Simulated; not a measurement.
**⁶⁹Ga NMR of the central transition in Ga5CuSe8**

Cell: a computed structure from the Materials Project (it need not be an observed phase), atoms as given.

Space group P-42m (No. 111); a = 5.4738, c = 11.1948 Å.

| site | Wyckoff | site symmetry | x | y | z |
| --- | --- | --- | --- | --- | --- |
| Ga1 | 4m | 2.. | 0.0000 | 0.5000 | 0.2549 |
| Ga5 | 1a | -42m | 0.0000 | 0.0000 | 0.0000 |
| Cu | 1b | -42m | 0.5000 | 0.5000 | 0.5000 |
| Se7 | 4n | ..m | 0.2645 | 0.2645 | 0.1168 |
| Se11 | 4n | ..m | 0.2411 | 0.2411 | 0.6195 |

One atom of each set is listed.

The numbers come from a DFT calculation (PBE, plane waves and PAW, scalar-relativistic, 420 eV cutoff, Γ-centred 5×5×3 k-points, Fermi–Dirac smearing 0.02 eV).

⁶⁹Ga has I = 3/2 and Q = 171.0 mb (Pyykkö 2018); at 11.7 T its Larmor frequency is ν₀ = 119.9 MHz. Only the quadrupole interaction is simulated: positions count from each site's isotropic chemical shift, and shift anisotropy, dipolar and J coupling are left out, though they dominate static lines narrower than about 10 kHz.

Simulated pattern of one Ga site (static powder, Gaussian broadening 10 kHz):

| offset (kHz) | height |
| --- | --- |
| -357.4 | 0 |
| -333.4 | 13 |
| -309.4 | 38 |
| -285.4 | 40 |
| -261.4 | 42 |
| -237.4 | 44 |
| -213.5 | 47 |
| -189.5 | 51 |
| -165.5 | 55 |
| -141.5 | 61 |
| -117.5 | 69 |
| -93.5 | 88 |
| -69.5 | 100 |
| -45.5 | 80 |
| -21.5 | 76 |
| 2.5 | 76 |
| 26.5 | 69 |
| 50.5 | 93 |
| 74.5 | 81 |
| 98.5 | 44 |
| 122.4 | 38 |
| 146.4 | 35 |
| 170.4 | 12 |
| 194.4 | 0 |

Problem. Which |C_Q| and η does the pattern imply?

Solution. The pattern spans 496 kHz before broadening and its centre of gravity is at -68.9 kHz, which fixes P_Q; the places of the horns and steps fix η. That gives P_Q = 18.2 MHz, |C_Q| = 17.1 MHz and η = 0.62, the values that the calculation gives site Ga1 (4 Se at 2.39–2.48 Å). The other sites have |C_Q| = 1.06 MHz. The sign of C_Q can't be read from the pattern.

The largest force is 0.3 eV/Å, so the atoms aren't at the calculated equilibrium and relaxing them would move these values. With a gap of 0.5 eV on this mesh, small gradients can still move by 0.1 × 10²¹ V/m² or more as the k-mesh gets denser.

Time and hardware: the run behind this (14 atoms in its input) needed 98 s of wall time on one thread of AMD EPYC 7R43 (Zen 3). The command was `dft run input.yaml --threads 1 --pin off --max-ram 2560MiB --backend cpu --events-out ev --progress --plain --runs-dir out`. The host was shared with other jobs. The program was a development build.
